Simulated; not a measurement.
A first try at a comparison of functionals at one structure of O, space group P6_3/mmc, using the program's Python interface.

`o_xc.py`
```python
'''Functional comparison for O (totals differ with the potentials too).'''

import warnings

import dft as az


def main() -> None:
    warnings.simplefilter('ignore', az.DeckWarning)

    xtal = (
        az.Lattice.from_parameters(2.561, 2.561, 6.575, alpha=90.0, beta=90.0, gamma=120.0)
        .atom('O', [1 / 3, 2 / 3, 0.161])
        .atom('O', [2 / 3, 1 / 3, 0.661])
        .atom('O', [1 / 3, 2 / 3, 0.339])
        .atom('O', [2 / 3, 1 / 3, 0.839])
    )

    calc = xtal.calculation()
    calc = calc.basis(41 * az.Ry)
    calc = calc.kpoints(8, 8, 3, center='gamma')
    calc = calc.occupations('Fixed').scf(tolerance=1e-08)
    calc = calc.forces().stress()

    rows = []
    for value in ['lda', 'pbesol', 'blyp']:
        report = calc.functional(value).run().report
        rows.append((value, report['free_energy_ev'] / len(report['lattice']['sites']), report['n_iterations'], sum(report['stress_gpa'][i][i] for i in range(3)) / 3, max(abs(f) for row in report['forces_ev_ang'] for f in row), report['n_kpoints']))

    print('  functional   F/atom (eV)    iterations       P (GPa)  max component (eV/A)      k-points')
    for row in rows:
        print(f'{str(row[0]):>12s}  {row[1]:12.5f}  {row[2]:12d}  {row[3]:12.3f}  {row[4]:20.4f}  {row[5]:12d}')


if __name__ == '__main__':
    main()
```

Running `python o_xc.py` prints:
```text
RunWarning: iter 1: σ=0 fill of 12 bands saw a band overlap (occupied 5.9508 eV > unoccupied 4.0040 eV) — on an unconverged iterate often a transient of an unconverged empty band; one that stands at [...]
RunWarning: the bands overlap at the fill by count (12 filled at each k-point of a channel): the highest filled level, 5.701249 eV at k-index 1, stands 1.9091 eV over the lowest empty one, 3.792142 [...]
  functional   F/atom (eV)    iterations       P (GPa)  max component (eV/A)      k-points
         lda    -552.38902             6         8.010                1.8836            20
      pbesol    -558.03746             6        15.106                2.5798            20
        blyp    -566.40463             6        24.619                3.2620            20
```
(Warnings from the package without file and line, shortened, repeats left out.)

The script ran to its end, but the result can't be trusted. Why?

The fault: fixed occupations, though the bands overlap at this level of theory. Mended:

```diff
--- before
+++ after
@@ -21,3 +21,3 @@
     calc = calc.kpoints(8, 8, 3, center='gamma')
-    calc = calc.occupations('Fixed').scf(tolerance=1e-08)
+    calc = calc.occupations('fermi_dirac', width=0.05).scf(tolerance=1e-08)
     calc = calc.forces().stress()
```

After the fix:

```console
$ python o_xc.py
  functional   F/atom (eV)    iterations       P (GPa)  max component (eV/A)      k-points
         lda    -552.53144             7         3.730                1.8514            20
      pbesol    -558.17867             7        10.831                2.5473            20
        blyp    -566.54254             6        20.497                3.2274            20
```

BLYP can be off by several per cent in the lattices of metals, and by several GPa in the pressure at a fixed cell. For a metal this k-point mesh is coarse: on a finer one energies can move by several to tens of meV an atom and pressures by half a GPa or more, differences at one mesh by less. The program warned that this SCF threshold is loose for forces or stresses. No spin polarisation was allowed. Pressure is positive in compression. This isn't the structure that O takes at ambient conditions. Total energies of different functionals can't be compared; pressures, moments and gaps at this one structure can. The script silences the warnings on its input, which a real study should read. Finished in 6.2 s on 1 thread of AMD EPYC 7R13 Processor (Zen 3), on a shared host, peak memory 0.36 GiB.

(Lines on the test bed's own set-up are left out of the output.)
